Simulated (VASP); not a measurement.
Here is a VASP 6.6.1 calculation.

Contents of INCAR:

```
SYSTEM = CdH2O2
PREC = Accurate
ENCUT = 520
EDIFF = 1E-7
ISMEAR = 0
SIGMA = 0.05
LREAL = .False.
LASPH = .True.
NELM = 100
ALGO = Fast
ISIF = 2
LWAVE = .False.
LCHARG = .False.
GGA = PE
NBANDS = 21
```

The input KPOINTS:

```
regular mesh
0
Gamma
  9 9 6
  0 0 0
```

File POSCAR:

```
CdH2O2
1.0
    3.8398216553      0.0000000000      0.0000000000
   -1.9199108277      3.3253830995      0.0000000000
    0.0000000000      0.0000000000      4.4413930000
Cd H O
1 2 2
Direct
    0.3333333333      0.6666666667      0.9873000000
    0.0000000000      0.0000000000      0.0080770000
    0.6666666667      0.3333333333      0.4318850000
    0.0000000000      0.0000000000      0.7861940000
    0.6666666667      0.3333333333      0.2118940000
```

Potentials or basis: VASP PAW PBE potentials, release 64 (Cd, H, O).

The run is started by

```sh
$ cat potpaw_PBE.64/Cd/POTCAR potpaw_PBE.64/H/POTCAR potpaw_PBE.64/O/POTCAR > POTCAR
$ mpirun -np 1 vasp_std > vasp.out
```

Estimate the pressure.

-0.7 GPa.

Estimate the band gap on the k mesh.

1.24 eV, indirect (least direct gap 1.76 eV).

Stress tensor (GPa, compression positive):
```
-0.94  0.00  0.00
 0.00 -0.94  0.00
 0.00  0.00 -0.22
```

Caveat: an odd mesh through Γ misses points on the zone boundary, where band edges often lie. PBE gaps usually lie below the measured ones, often by a third to a half.

Run time: the PBE single point behind this (5 atoms in its input) took 53 s (wall time) on one MPI rank of Intel Xeon Platinum 8488C (Sapphire Rapids). The host was shared, so the time is rough.
